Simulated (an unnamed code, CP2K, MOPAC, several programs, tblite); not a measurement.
Energy against volume for a 5-atom cell of Rb2PtC2 (P-3m1) from a materials database, at fixed shape and fractional coordinates, computed by several methods (PBE and r2SCAN, where shown, with plane waves in the unnamed code); the cell shown is that of r2SCAN. With free coordinates or axes held, a curve is too stiff, and on another method's shape its minimum isn't the method's own volume. The symmetry is P-3m1 (No. 164, trigonal); a = 5.388 Å, c = 5.221 Å in the conventional setting, 26.25 Å³ an atom. Rb is surrounded by 6 C at 3.15–3.58 Å; Pt is surrounded by 2 C at 1.98 Å; C is surrounded by 1 C at 1.26 Å and 1 Pt at 1.98 Å and 6 Rb at 3.15–3.58 Å. The values are computed, spin-unpolarised, and not measurements. Energies count from each curve's lowest point; fits are third-order Birch-Murnaghan.

```
CELL_PARAMETERS angstrom
5.38758 0.00000 0.00000
-2.69379 4.66578 0.00000
0.00000 0.00000 5.22075
ATOMIC_POSITIONS crystal
Rb 0.33333 0.66667 0.28012
Rb 0.66667 0.33333 0.71988
Pt 0.00000 0.00000 0.00000
C 0.00000 0.00000 0.62105
C 0.00000 0.00000 0.37895
```

PM7 (MOPAC), on the shape of the cell shown, as a cluster of 40 atoms at the zone centre:
```csv
V (Å³/atom),E (meV/atom)
23.097,631.89
24.672,321.88
26.247,120.42
27.822,0.00
29.397,970.05
```
The points scatter about a smooth fit, so no fit is quoted.

r2SCAN, on the shape of its own relaxed cell:
```tsv
V (Å³/atom)	E (meV/atom)
24.672	19.22
25.460	4.55
26.247	0.00
27.035	4.10
27.822	15.58
```
V₀ = 26.25 Å³ an atom and B₀ = 59 GPa.

PBE/DZVP (CP2K), on the shape of the cell shown:
```tsv
V (Å³/atom)	E (meV/atom)
23.097	113.62
24.672	32.50
26.247	0.00
27.822	3.28
29.397	32.99
```
V₀ = 26.85 Å³ an atom and B₀ = 55 GPa.

GFN2-xTB (tblite), on the shape of the cell shown, as a cluster of 40 atoms at the zone centre:
```
V (Å³/atom)  E (meV/atom)
     23.097         31.30
     24.672          0.00
     26.247          8.39
     27.822         43.56
     29.397         97.04
```
This method gives a far smaller gap than DFT in a full basis, or none.
V₀ = 25.05 Å³ an atom and B₀ = 58 GPa.

Question: PBE/SZV (CP2K), on the shape of the cell shown, gives
```csv
V (Å³/atom),E (meV/atom)
23.097,197.31
24.672,76.85
26.247,16.36
27.822,0.00
29.397,16.08
```
What equilibrium volume and bulk modulus follow?

Answer: V₀ = 27.75 Å³ an atom and B₀ = 59 GPa.

Spin-orbit coupling is left out, which matters wherever the heavy atoms make up the band edges.

Wall time of the runs: r2SCAN single point in the unnamed code (5 runs, 5 atoms), 5.1 to 5.4 s each on 2 threads. They ran on Arm Neoverse V2. The hosts were shared, and the unnamed code was a development build.
